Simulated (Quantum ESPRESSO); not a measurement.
# Si (P6_3/mmc) in Quantum ESPRESSO: settings compared, part 4 of 4

Quantum ESPRESSO 7.5. Earlier steps stand in the parts before.

**5. Phonons, WC**

The input, pw.in:

```
&CONTROL
  calculation = 'scf'
  prefix = 'pwscf'
  outdir = './tmp'
  pseudo_dir = './pseudo'
  tprnfor = .true.
  tstress = .true.
  disk_io = 'low'
/
&SYSTEM
  ibrav = 0
  celldm(1) = 8
  nat = 4
  ntyp = 1
  ecutwfc = 36
  nbnd = 14
  input_dft = 'wc'
  occupations = 'smearing'
  smearing = 'fd'
  degauss = 0.00367493
/
&ELECTRONS
  conv_thr = 8d-10
  electron_maxstep = 120
  mixing_beta = 0.5
/
ATOMIC_SPECIES
Si    28.0850 Si.upf
CELL_PARAMETERS alat
  0.9050175871052   0.0000000000000   0.0000000000000
 -0.4525087935644   0.7837682213152   0.0000000000000
  0.0000000000000   0.0000000000000   1.4958651538947
ATOMIC_POSITIONS crystal
Si     0.6666666667    0.3333333333    0.9369905000
Si     0.3333333333    0.6666666667    0.4369905000
Si     0.6666666667    0.3333333333    0.5630095000
Si     0.3333333333    0.6666666667    0.0630095000
K_POINTS automatic
8 8 4 0 0 1
```

The input, relax.in:

```
&CONTROL
  calculation = 'vc-relax'
  prefix = 'pwscf'
  outdir = './tmp'
  pseudo_dir = './pseudo'
  tprnfor = .true.
  tstress = .true.
  disk_io = 'low'
  nstep = 40
  forc_conv_thr = 0.0001
  etot_conv_thr = 1d-06
/
&SYSTEM
  ibrav = 0
  celldm(1) = 8
  nat = 4
  ntyp = 1
  ecutwfc = 36
  nbnd = 14
  input_dft = 'wc'
  occupations = 'smearing'
  smearing = 'fd'
  degauss = 0.00367493
/
&ELECTRONS
  conv_thr = 8d-10
  electron_maxstep = 120
  mixing_beta = 0.5
/
&IONS
  ion_dynamics = 'bfgs'
/
&CELL
  cell_dynamics = 'bfgs'
  press = 0
  press_conv_thr = 0.2
/
ATOMIC_SPECIES
Si    28.0850 Si.upf
CELL_PARAMETERS alat
  0.9050175871052   0.0000000000000   0.0000000000000
 -0.4525087935644   0.7837682213152   0.0000000000000
  0.0000000000000   0.0000000000000   1.4958651538947
ATOMIC_POSITIONS crystal
Si     0.6666666667    0.3333333333    0.9369905000
Si     0.3333333333    0.6666666667    0.4369905000
Si     0.6666666667    0.3333333333    0.5630095000
Si     0.3333333333    0.6666666667    0.0630095000
K_POINTS automatic
8 8 4 0 0 1
```

The input, gamma.in:

```
&CONTROL
  calculation = 'bands'
  prefix = 'pwscf'
  outdir = './tmp'
  pseudo_dir = './pseudo'
  disk_io = 'low'
  verbosity = 'high'
/
&SYSTEM
  ibrav = 0
  celldm(1) = 8
  nat = 4
  ntyp = 1
  ecutwfc = 36
  nbnd = 14
  input_dft = 'wc'
  occupations = 'smearing'
  smearing = 'fd'
  degauss = 0.00367493
/
&ELECTRONS
  conv_thr = 1d-08
  electron_maxstep = 120
  mixing_beta = 0.5
  diago_full_acc = .true.
  startingwfc = 'random'
/
ATOMIC_SPECIES
Si    28.0850 Si.upf
CELL_PARAMETERS alat
  0.9058473896076   0.0000000000068   0.0000000000000
 -0.4529236948097   0.7844868513486   0.0000000000000
  0.0000000000000   0.0000000000000   1.4978116906669
ATOMIC_POSITIONS crystal
Si     0.6666666666    0.3333333332    0.9369951494
Si     0.3333333332    0.6666666666    0.4369951494
Si     0.6666666666    0.3333333332    0.5630048506
Si     0.3333333332    0.6666666666    0.0630048506
K_POINTS crystal
1
0.0 0.0 0.0 1
```

The input, scf2.in:

```
&CONTROL
  calculation = 'scf'
  prefix = 'pwscf'
  outdir = './tmp'
  pseudo_dir = './pseudo'
  tprnfor = .true.
  tstress = .true.
  disk_io = 'low'
/
&SYSTEM
  ibrav = 0
  celldm(1) = 8
  nat = 4
  ntyp = 1
  ecutwfc = 36
  nbnd = 14
  input_dft = 'wc'
  occupations = 'fixed'
/
&ELECTRONS
  conv_thr = 1d-13
  electron_maxstep = 120
  mixing_beta = 0.5
  startingpot = 'file'
/
ATOMIC_SPECIES
Si    28.0850 Si.upf
CELL_PARAMETERS alat
  0.9058473896076   0.0000000000068   0.0000000000000
 -0.4529236948097   0.7844868513486   0.0000000000000
  0.0000000000000   0.0000000000000   1.4978116906669
ATOMIC_POSITIONS crystal
Si     0.6666666666    0.3333333332    0.9369951494
Si     0.3333333332    0.6666666666    0.4369951494
Si     0.6666666666    0.3333333332    0.5630048506
Si     0.3333333332    0.6666666666    0.0630048506
K_POINTS automatic
8 8 4 0 0 1
```

The input, ph.in:

```
phonons of Si
&INPUTPH
  prefix = 'pwscf'
  outdir = './tmp'
  tr2_ph = 1d-18
  fildyn = 'dyn'
  niter_ph = 90
  alpha_mix(1) = 0.7
  epsil = True
/
0.0000000000 0.0000000000 0.0000000000
```

The input, dynmat.in:

```
&INPUT
  fildyn = 'dyn'
  asr = 'crystal'
  lperm = .true.
  filout = 'dynmat.disp'
  fileig = 'dynmat.eig'
/
```

The input, dynmat_lo.in:

```
&INPUT
  fildyn = 'dyn'
  asr = 'crystal'
  filout = 'dynmat_lo.disp'
  fileig = 'dynmat_lo.eig'
  q(1) = 0
  q(2) = 0
  q(3) = 1
/
```

Potentials or basis: PseudoDojo 0.4.1 SR PBE standard.

Run with:

```sh
> OMP_NUM_THREADS=1 mpirun -n 4 pw.x -nk 4 -in pw.in > pw.out
> OMP_NUM_THREADS=1 mpirun -n 4 pw.x -nk 4 -in relax.in > relax.out
> OMP_NUM_THREADS=1 mpirun -n 4 pw.x -in gamma.in > gamma.out
> OMP_NUM_THREADS=1 mpirun -n 4 pw.x -nk 4 -in scf2.in > scf2.out
> OMP_NUM_THREADS=1 mpirun -n 4 ph.x -nk 4 -in ph.in > ph.out
> OMP_NUM_THREADS=1 mpirun -n 1 dynmat.x -in dynmat.in > dynmat.out
> OMP_NUM_THREADS=1 mpirun -n 1 dynmat.x -in dynmat_lo.in > dynmat_lo.out
```

pw.out:

```text
This program is part of the open-source Quantum ESPRESSO suite
     for quantum simulation of materials; please cite
         "P. Giannozzi et al., J. Phys.:Condens. Matter 21 395502 (2009);
         "P. Giannozzi et al., J. Phys.:Condens. Matter 29 465901 (2017);
         "P. Giannozzi et al., J. Chem. Phys. 152 154105 (2020);
     in publications or presentations arising from this work. More details at

     IMPORTANT: XC functional enforced from input :
     Exchange-correlation= WC
                           (   1   4  11   4   0   0   0)
     Any further DFT definition will be discarded
     Please, verify this is what you really want

     Message from routine setup:
     using ibrav=0 with symmetry is DISCOURAGED, use correct ibrav instead

     K-points division:     npool     =       4
     Subspace diagonalization in iterative solution of the eigenvalue problem:
     a serial algorithm will be used

     G-vector sticks info
     --------------------
     sticks:   dense  smooth     PW     G-vecs:    dense   smooth      PW
     Sum         511     511    163                15891    15891    2599

     Using Slab Decomposition

     bravais-lattice index     =            0
     lattice parameter (alat)  =       8.0000  a.u.
     unit-cell volume          =     543.2592 (a.u.)^3
     number of atoms/cell      =            4
     number of atomic types    =            1
     number of electrons       =        16.00
     number of Kohn-Sham states=           14
     kinetic-energy cutoff     =      36.0000  Ry
[... 112 lines left out ...]
     iteration #  5     ecut=    36.00 Ry     beta= 0.50
     Davidson diagonalization with overlap
     ethr =  2.18E-08,  avg # of iterations =  2.7
[... 18 lines left out ...]
     iteration #  8     ecut=    36.00 Ry     beta= 0.50
     Davidson diagonalization with overlap
     ethr =  8.42E-12,  avg # of iterations =  2.2

     End of self-consistent calculation

          k = 0.0000 0.0000 0.0836 (  1967 PWs)   bands (ev):

    -5.7685  -3.7151  -0.5646   4.9261   4.9261   5.5204   6.3172   6.3172
     7.4173   8.4603   8.4603   8.9802  10.0134  10.4342
[... 33 lines left out ...]
    -3.8433  -3.1138  -0.3898   0.4216   2.9027   3.8604   4.3472   4.4421
     6.9772   7.7151   8.2116   9.4708  11.0379  12.9211

          k = 0.0000-0.6379 0.0836 (  1978 PWs)   bands (ev):

    -3.5735  -2.0971  -1.2850   0.2569   1.9230   3.3781   3.5748   4.8669
     6.7613   8.2126   9.2014   9.6710  11.1376  11.1738

          k = 0.0000-0.6379 0.2507 (  1992 PWs)   bands (ev):

    -3.2147  -2.5845  -1.1653  -0.5150   3.2306   3.7062   4.2808   4.2901
     7.0534   7.1459   8.2526   8.6249  11.0207  13.0984

          k = 0.1381 0.2392 0.0836 (  1972 PWs)   bands (ev):
[... 46 lines left out ...]
    -2.7153  -2.3128  -1.0682  -0.6479   1.7655   2.4304   3.8704   4.3130
     7.9756   8.5234   9.1074  10.5204  11.3046  11.4796

     the Fermi energy is     6.5267 ev

!    total energy              =     -33.81390792 Ry
     estimated scf accuracy    <          5.2E-11 Ry
     smearing contrib. (-TS)   =      -0.00001941 Ry
     internal energy E=F+TS    =     -33.81388851 Ry

     The total energy is F=E-TS. E is the sum of the following terms:
     one-electron contribution =       9.78425157 Ry
     hartree contribution      =       2.19360484 Ry
     xc contribution           =     -12.30159122 Ry
     ewald contribution        =     -33.49015370 Ry

     convergence has been achieved in   8 iterations

     Forces acting on atoms (cartesian axes, Ry/au):

     atom    1 type  1   force =     0.00000000    0.00000000    0.00010718
     atom    2 type  1   force =     0.00000000   -0.00000000    0.00010718
     atom    3 type  1   force =     0.00000000    0.00000000   -0.00010718
     atom    4 type  1   force =     0.00000000    0.00000000   -0.00010718

     Total force =     0.000214     Total SCF correction =     0.000003

     Computing stress (Cartesian axis) and pressure

          total   stress  (Ry/bohr**3)                   (kbar)     P=        2.93
   0.00001756   0.00000000   0.00000000            2.58        0.00        0.00
   0.00000000   0.00001756  -0.00000000            0.00        2.58       -0.00
   0.00000000   0.00000000   0.00002456            0.00        0.00        3.61

=------------------------------------------------------------------------------=
   JOB DONE.
=------------------------------------------------------------------------------=
```

relax.out:

```text
This program is part of the open-source Quantum ESPRESSO suite
     for quantum simulation of materials; please cite
         "P. Giannozzi et al., J. Phys.:Condens. Matter 21 395502 (2009);
         "P. Giannozzi et al., J. Phys.:Condens. Matter 29 465901 (2017);
         "P. Giannozzi et al., J. Chem. Phys. 152 154105 (2020);
[... 1215 lines left out ...]
  -0.00000000  -0.00000017   0.00000000           -0.00       -0.03        0.00
  -0.00000000  -0.00000000   0.00000049           -0.00       -0.00        0.07

=------------------------------------------------------------------------------=
   JOB DONE.
=------------------------------------------------------------------------------=
```

It took 2.8 min on 4 MPI ranks of Intel Xeon at 2.50GHz (Skylake/Cascade Lake), shared host; peak memory 0.28 GiB.

Results:

- Free energy: -460.0619 eV
- Relaxed volume: 20.19 Å³/atom
- Relaxed cell: a = 3.835 Å, b = 3.835 Å, c = 6.341 Å, α = 90.00°, β = 90.00°, γ = 120.00°
- Space group after relaxing (to 0.05 Å): P6_3/mmc (No. 194)
- Pressure after relaxing: 0.0 GPa
- Electronic dielectric tensor (diagonal): 14.11, 14.11, 14.60
- Born charges (mean of the diagonal): Si -0.07 e
- Highest phonon frequency at Γ: 502 cm⁻¹
- Static dielectric tensor (diagonal): 14.11, 14.11, 14.60

The path:
```csv
step,energy change (eV),largest force (eV/Å),pressure (GPa),volume (Å³)
1,0.0000,0.0028,0.29,80.50
2,-0.0002,0.0000,0.15,80.62
3,-0.0002,0.0014,0.00,80.75
4,-0.0002,0.0008,0.00,80.76
```

Final structure:
```cif
data_structure
_symmetry_space_group_name_H-M 'P 1'
_symmetry_Int_Tables_number 1
_cell_length_a 3.8348
_cell_length_b 3.8348
_cell_length_c 6.3409
_cell_angle_alpha 90.000
_cell_angle_beta 90.000
_cell_angle_gamma 120.000
_cell_volume 80.76
loop_
_atom_site_label
_atom_site_type_symbol
_atom_site_fract_x
_atom_site_fract_y
_atom_site_fract_z
_atom_site_occupancy
Si1 Si 0.66667 0.33333 0.93700 1
Si2 Si 0.33333 0.66667 0.43700 1
Si3 Si 0.66667 0.33333 0.56300 1
Si4 Si 0.33333 0.66667 0.06300 1
```

Phonon frequencies in cm⁻¹ (negative: imaginary):
| q point | frequencies |
| --- | --- |
| (0.000, 0.000, 0.000) | -1 -1 -1 93 93 368 409 486 486 502 502 502 |

Electronic dielectric tensor:
```
14.11  0.00  0.00
 0.00 14.11  0.00
 0.00  0.00 14.60
```

Born effective charge tensors (e):
atom 1, Si
```
-0.08  0.00  0.00
 0.00 -0.08  0.00
 0.00  0.00 -0.03
```
atom 2, Si
```
-0.08  0.00  0.00
 0.00 -0.08  0.00
 0.00  0.00 -0.03
```
atom 3, Si
```
-0.08  0.00  0.00
 0.00 -0.08  0.00
 0.00  0.00 -0.03
```
atom 4, Si
```
-0.08  0.00  0.00
 0.00 -0.08  0.00
 0.00  0.00 -0.03
```

Optical modes at Γ, degenerate ones joined, polar ones without the macroscopic field:
| cm⁻¹ | components | symmetry | active in | IR intensity, summed ((D/Å)²/amu) |
| --- | --- | --- | --- | --- |
| 93 | 2 | E2u | silent | 0.00 |
| 368 | 1 | B1g | silent | 0.00 |
| 409 | 1 | B2u | silent | 0.00 |
| 486 | 2 | E2g | Raman | 0.00 |
| 502 | 1 | A1g | Raman | 0.00 |
| 502 | 2 | E1g | Raman | 0.00 |

Static dielectric tensor, electrons and zone-centre modes:
```
14.11  0.00  0.00
 0.00 14.11  0.00
 0.00  0.00 14.60
```

Caveat: the mesh is thin for the dielectric tensor, Born charges and intensities, which usually come out too large; the potentials were made for another functional, which shifts forces and pressure; the gap on the mesh is small and may close between mesh points, in which case fixed occupations spoil the response; the Born charges break their sum rule by 0.27 e, a sign of too thin a mesh.

**6. Overview**

```csv
level,potentials or basis,cutoff (eV),form of the LDA correlation,pressure (GPa)
LDA,PseudoDojo 0.4.1 SR LDA standard,435,PW92,0.0
AM05,PseudoDojo 0.4.1 SR PBE standard,490,-,0.0
BLYP,PseudoDojo 0.4.1 SR PBE standard,490,-,0.0
WC,PseudoDojo 0.4.1 SR PBE standard,490,-,0.0
```

Alike in all rows: task phonons; no spin polarisation; cell relaxed; k mesh 8 × 8 × 4, shifted; smearing fermi-dirac 0.05 eV.

Caveats: the gap on the mesh is small and may close between mesh points, in which case fixed occupations spoil the response (some runs); the potentials were made for another functional, which shifts forces and pressure (some runs).

Absolute energies hang on the potentials; compare differences alone.
